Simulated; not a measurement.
Crystal: CaF2.

```xyz
3
Lattice="3.7496 0.0000 0.0000 0.0000 3.7496 0.0000 0.0000 0.0000 3.0229" Properties=species:S:1:pos:R:3 pbc="T T T"
Ca    0.0000    0.0000    1.5114
F     1.8748    0.0000    0.0000
F     0.0000    1.8748    0.0000
```

The cell comes from a database or a generator and needn't be the stable form of this composition.

Base run:

```yaml
Program: an electronic-structure code
Functional: LDA
Potentials_or_basis: all-electron LAPW, scalar-relativistic
Cutoff: 231 eV (chosen from the basis error)
Basis_error_allowed: 0.002 eV/atom
k_mesh: 7 × 7 × 9
Occupations: fermi-dirac, width 0.05 eV
Spin: no spin polarisation
```

Its results: band gap on the k mesh 4.96 eV, indirect (least direct gap 5.51 eV); pressure -8.1 GPa.

Question: The run is repeated on the same cell with these changes: functional from LDA to PBEsol. What comes out?

Answer: Band gap on the k mesh 5.10 eV, indirect (least direct gap 5.64 eV); pressure -3.9 GPa.

PBEsol binds less tightly than LDA, so the same cell stands under more pressure.

A k mesh can miss the band edges.

Wall times with 3 atoms in the input: LDA band structure, 6.3 s; PBEsol band structure, 6.5 s. They ran on 2 threads of Arm Neoverse V2. This isn't a like-for-like benchmark. The hosts were shared, so the times are rough. The program was a development build.
